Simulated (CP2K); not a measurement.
## C in CP2K: convergence with k mesh

Input of the first run (k mesh 4 × 4 × 4); the others differ in this setting and in those tied to it:

The input c_converge.inp:

```
&GLOBAL
  PROJECT c_converge
  RUN_TYPE ENERGY_FORCE
  PRINT_LEVEL LOW
&END GLOBAL
&FORCE_EVAL
  METHOD QS
  STRESS_TENSOR ANALYTICAL
  &DFT
    BASIS_SET_FILE_NAME BASIS_MOLOPT_UZH
    POTENTIAL_FILE_NAME POTENTIAL_UZH
    &MGRID
      CUTOFF 450
      REL_CUTOFF 60
      NGRIDS 4
    &END MGRID
    &QS
      METHOD GPW
      EPS_DEFAULT 1.0E-9
    &END QS
    &KPOINTS
      SCHEME MONKHORST-PACK 4 4 4
      GAMMA_CENTERED T
      SYMMETRY T
      SYMMETRY_BACKEND SPGLIB
    &END KPOINTS
    &SCF
      SCF_GUESS ATOMIC
      EPS_SCF 1.0E-6
      MAX_SCF 100
      ADDED_MOS 10
      CHOLESKY OFF
      EPS_EIGVAL 1.0E-7
      &DIAGONALIZATION ON
        ALGORITHM STANDARD
      &END DIAGONALIZATION
      &MIXING ON
        METHOD BROYDEN_MIXING
        ALPHA 0.4
        BETA 1.5
        NBUFFER 8
      &END MIXING
      &SMEAR ON
        METHOD FERMI_DIRAC
        ELECTRONIC_TEMPERATURE [K] 300.557
      &END SMEAR
    &END SCF
    &XC
      &XC_FUNCTIONAL PBE
      &END XC_FUNCTIONAL
    &END XC
    &PRINT
      &KPOINTS ON
      &END KPOINTS
      &MULLIKEN ON
      &END MULLIKEN
      &MO ON
        ENERGIES T
        OCCUPATION_NUMBERS T
        &EACH
          QS_SCF 0
        &END EACH
        ADD_LAST NUMERIC
      &END MO
    &END PRINT
  &END DFT
  &SUBSYS
    &CELL
      ABC 2.5220660407 2.5220660408 2.5220660407
      ALPHA_BETA_GAMMA 59.9999999986 59.9999999991 59.9999999994
      PERIODIC XYZ
    &END CELL
    &COORD
      SCALED
      C   0.7500000000 0.7500000000 0.7500000000
      C   0.5000000000 0.5000000000 0.5000000000
    &END COORD
    &KIND C
      BASIS_SET TZVP-MOLOPT-PBE-GTH-q4
      POTENTIAL GTH-PBE-q4
    &END KIND
    &PRINT
      &ATOMIC_COORDINATES ON
      &END ATOMIC_COORDINATES
      &CELL ON
      &END CELL
    &END PRINT
  &END SUBSYS
  &PRINT
    &FORCES ON
    &END FORCES
    &STRESS_TENSOR ON
    &END STRESS_TENSOR
  &END PRINT
&END FORCE_EVAL
```

Potentials or basis: POTENTIAL_UZH C GTH-PBE-q4; TZVP-MOLOPT-PBE-GTH basis.

Command:

```bash
$ OMP_NUM_THREADS=1 cp2k.psmp -i c_converge.inp -o c_converge.out
```

This isn't the form of C at room conditions, which is graphite.

Hardware: 1 thread of Arm Neoverse V1, on a shared host.

```csv
k mesh,"energy less the tightest run, at zero smearing (meV/atom)",pressure (GPa),gap on the mesh (eV),SCF cycles,CPU time (s),peak memory (GiB)
4 × 4 × 4,64.30,4.86,4.707,10,20,0.21
5 × 5 × 5,16.19,4.06,4.593,10,21,0.21
6 × 6 × 6,4.37,3.88,4.512,10,22,0.21
7 × 7 × 7,1.24,3.83,4.595,10,24,0.21
9 × 9 × 9,0.11,3.82,4.513,10,30,0.21
11 × 11 × 11,0.01,3.82,4.519,10,39,0.21
13 × 13 × 13,0.00,3.82,4.544,10,51,0.21
16 × 16 × 16,0.00,3.82,4.534,10,77,0.22
```

Against the tightest run, the energy stays within 1 meV/atom from 9 × 9 × 9 on; the pressure stays within 0.1 GPa from 6 × 6 × 6 on. Not settled before the last step: the gap on the mesh (to 0.01 eV). Meshes of other sizes hit other points, so gaps and Fermi surfaces needn't settle smoothly. The tightest run that finished is the yardstick and may itself not be fully converged.

Caveat, for the tightest run too: the basis of atomic orbitals isn't converged, which shifts pressures, moduli and gaps.
